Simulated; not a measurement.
GaN: F interstitial

These are results of DFT PBE, scalar-relativistic, plane waves, PAW, not measurements. Run with 420 eV cutoff, 2×2×2 k-mesh, shifted by half a step, Gaussian smearing of 0.01 eV, collinear spin in charge 0 alone.

Host crystal, relaxed:

```cif
data_structure
_symmetry_space_group_name_H-M 'P 1'
_symmetry_Int_Tables_number 1
_cell_length_a 3.2184
_cell_length_b 3.2184
_cell_length_c 5.2432
_cell_angle_alpha 90.000
_cell_angle_beta 90.000
_cell_angle_gamma 120.000
_cell_volume 47.03
loop_
_atom_site_label
_atom_site_type_symbol
_atom_site_fract_x
_atom_site_fract_y
_atom_site_fract_z
_atom_site_occupancy
Ga1 Ga 0.66667 0.33333 0.49913 1
Ga2 Ga 0.33333 0.66667 0.99913 1
N1 N 0.66667 0.33333 0.87587 1
N2 N 0.33333 0.66667 0.37587 1
```

Supercell of 48 atoms, rows in host cell vectors: 0 2 -1; 2 0 -1; -2 -2 -1. Atoms relax at the host's cell, keeping the symmetry that the supercell leaves at the site. The cell is small, so energies carry finite-size errors of tenths of an eV. The host's Kohn–Sham gap is 1.71 eV.

Starting moments were lost in some runs.

Defect: F interstitial, charge -1.

Command:

```bash
dft run input.yaml --threads 4 --pin off --max-ram 6144MiB --backend cpu --events-out ev --progress --plain --runs-dir out
```

The input:

```yaml
crystal:
  lattice:
    - [-3.2183708023, 5.5743817471, -5.2431683749]
    - [6.4367416045, 1.0e-10, -5.2431683749]
    - [-3.2183708022, -5.5743817471, -5.2431683749]
  atoms:
    - { symbol: Ga, position: [0.0005293589, 0.1661083618, 0.3374042597] }
    - { symbol: Ga, position: [0.6662925109, 0.3326421077, 0.5029308975] }
    - { symbol: Ga, position: [0.3374042597, 0.0005293589, 0.1661083618] }
    - { symbol: Ga, position: [0.1696537449, 0.8318200658, 0.492045488] }
    - { symbol: Ga, position: [0.8318200658, 0.492045488, 0.1696537449] }
    - { symbol: Ga, position: [0.5029308975, 0.6662925109, 0.3326421077] }
    - { symbol: Ga, position: [0.1661083618, 0.3374042597, 0.0005293589] }
    - { symbol: Ga, position: [0.8331847381, -0.000864212, 0.6687282806] }
    - { symbol: Ga, position: [0.492045488, 0.1696537449, 0.8318200658] }
    - { symbol: Ga, position: [-0.000864212, 0.6687282806, 0.8331847381] }
    - { symbol: Ga, position: [0.6687282806, 0.8331847381, -0.000864212] }
    - { symbol: Ga, position: [0.3326421077, 0.5029308975, 0.6662925109] }
    - { symbol: Ga, position: [-0.0002456663, 0.8334190408, 0.1636475705] }
    - { symbol: Ga, position: [0.6671113768, 0.0007561688, 0.3368433849] }
    - { symbol: Ga, position: [0.3368433849, 0.6671113768, 0.0007561688] }
    - { symbol: Ga, position: [0.1674863623, 0.4999899769, 0.3319490722] }
    - { symbol: Ga, position: [0.8334190408, 0.1636475705, -0.0002456663] }
    - { symbol: Ga, position: [0.4999899769, 0.3319490722, 0.1674863623] }
    - { symbol: Ga, position: [0.1636475705, -0.0002456663, 0.8334190408] }
    - { symbol: Ga, position: [0.8343660578, 0.6674686322, 0.4992824906] }
    - { symbol: Ga, position: [0.4992824906, 0.8343660578, 0.6674686322] }
    - { symbol: Ga, position: [0.0007561688, 0.3368433849, 0.6671113768] }
    - { symbol: Ga, position: [0.6674686322, 0.4992824906, 0.8343660578] }
    - { symbol: Ga, position: [0.3319490722, 0.1674863623, 0.4999899769] }
    - { symbol: "N", position: [0.8724596828, 0.0444045544, 0.2191469614] }
    - { symbol: "N", position: [0.5402928982, 0.2084900133, 0.3766944377] }
    - { symbol: "N", position: [0.2191469614, 0.8724596828, 0.0444045544] }
    - { symbol: "N", position: [0.0418055235, 0.7059715047, 0.3715047841] }
    - { symbol: "N", position: [0.7059715047, 0.3715047841, 0.0418055235] }
    - { symbol: "N", position: [0.3766944377, 0.5402928982, 0.2084900133] }
    - { symbol: "N", position: [0.0444045544, 0.2191469614, 0.8724596828] }
    - { symbol: "N", position: [0.7071065759, 0.8735832799, 0.5429655017] }
    - { symbol: "N", position: [0.3715047841, 0.0418055235, 0.7059715047] }
    - { symbol: "N", position: [0.8735832799, 0.5429655017, 0.7071065759] }
    - { symbol: "N", position: [0.5429655017, 0.7071065759, 0.8735832799] }
    - { symbol: "N", position: [0.2084900133, 0.3766944377, 0.5402928982] }
    - { symbol: "N", position: [0.2104121398, 0.0422978163, 0.3726507014] }
    - { symbol: "N", position: [0.8749025328, 0.2091561516, 0.5451424435] }
    - { symbol: "N", position: [0.5451424435, 0.8749025328, 0.2091561516] }
    - { symbol: "N", position: [0.3768521589, 0.7083827669, 0.5389560659] }
    - { symbol: "N", position: [0.0422978163, 0.3726507014, 0.2104121398] }
    - { symbol: "N", position: [0.7083827669, 0.5389560659, 0.3768521589] }
    - { symbol: "N", position: [0.3726507014, 0.2104121398, 0.0422978163] }
    - { symbol: "N", position: [0.046298828, 0.8705647764, 0.6929872136] }
    - { symbol: "N", position: [0.6929872136, 0.046298828, 0.8705647764] }
    - { symbol: "N", position: [0.2091561516, 0.5451424435, 0.8749025328] }
    - { symbol: "N", position: [0.8705647764, 0.6929872136, 0.046298828] }
    - { symbol: "N", position: [0.5389560659, 0.3768521589, 0.7083827669] }
    - { symbol: F, position: [0.9488650622, 0.9488650622, 0.9488650622] }
  host:
    lattice:
      - [3.2183708022, 0.0, 0.0]
      - [-1.6091854011, 2.7871908735, 0.0]
      - [0.0, 0.0, 5.2431683749]
    atoms:
      - { symbol: Ga, position: [0.6666666667, 0.3333333333, 0.4991348583] }
      - { symbol: Ga, position: [0.3333333333, 0.6666666667, 0.9991348583] }
      - { symbol: "N", position: [0.6666666667, 0.3333333333, 0.8758651417] }
      - { symbol: "N", position: [0.3333333333, 0.6666666667, 0.3758651417] }
total_charge: -1
basis:
  ecutwfc: 420
  xc_grid: 2
kpoints:
  mp_grid: { grid: [2, 2, 2], shift: [0.5, 0.5, 0.5] }
hamiltonian:
  xc: pbe
scf:
  occupations: { method: gaussian, width: 0.01 }
output:
  forces: true
  stress: false
  eigenvalues: true
  charged_corrections:
    defect_position: [0.94444444, 0.94444444, 0.94444444]
    epsilon: [[10.4937, 0.0, 0.0], [0.0, 10.4937, 0.0], [0.0, 0.0, 11.6909]]
relax:
  adjacent_minimum: "off"
  f_tol: 0.025
  max_steps: 45
```

From the output:

```
Warning: RAYON_NUM_THREADS=4 ignored (pool sized by the plan → 4); use --threads N
Crystal: 49 atoms, lattice volume = 564.388 Å³
Basis set: ecut = 420 eV, 11057 PW (Γ), exchange–correlation on 120×120×120 points (8 copies of the dense FFT grid, shifted against one another)
Bands: 269, of which v1, the nominal top of the filled ones, is band 220 counted from 1 (219 counted from 0)
Symmetry: 3 space group operations
Space group: R3 (ITA 146), of the structure as read, at distance tolerance 8.3e-5 Å
k-points: 2 of 8 (time reversal used)
relax step   1: F+E_penalty+E_count = -100825.14874455 eV  Δ(F+E_penalty+E_count) = +0.000e0 eV  max|allowed force component| = 5.669e-2 eV/Å  Δτ_max = 0.0000 Å
relax step   2: F+E_penalty+E_count = -100825.15002052 eV  Δ(F+E_penalty+E_count) = -1.276e-3 eV  max|allowed force component| = 3.441e-2 eV/Å  Δτ_max = 0.0017 Å
relax step   3: F+E_penalty+E_count = -100825.15087026 eV  Δ(F+E_penalty+E_count) = -8.497e-4 eV  max|allowed force component| = 1.100e-2 eV/Å  Δτ_max = 0.0019 Å
SCF converged after 5 iterations
Free energy (F): -100825.150870 eV
E sigma→0 (E₀):  -100825.150870 eV
Fermi energy:    10.846295 eV
```

The relaxation gained 0.00 eV in 3 steps. The run took roughly 2.7 core-minutes.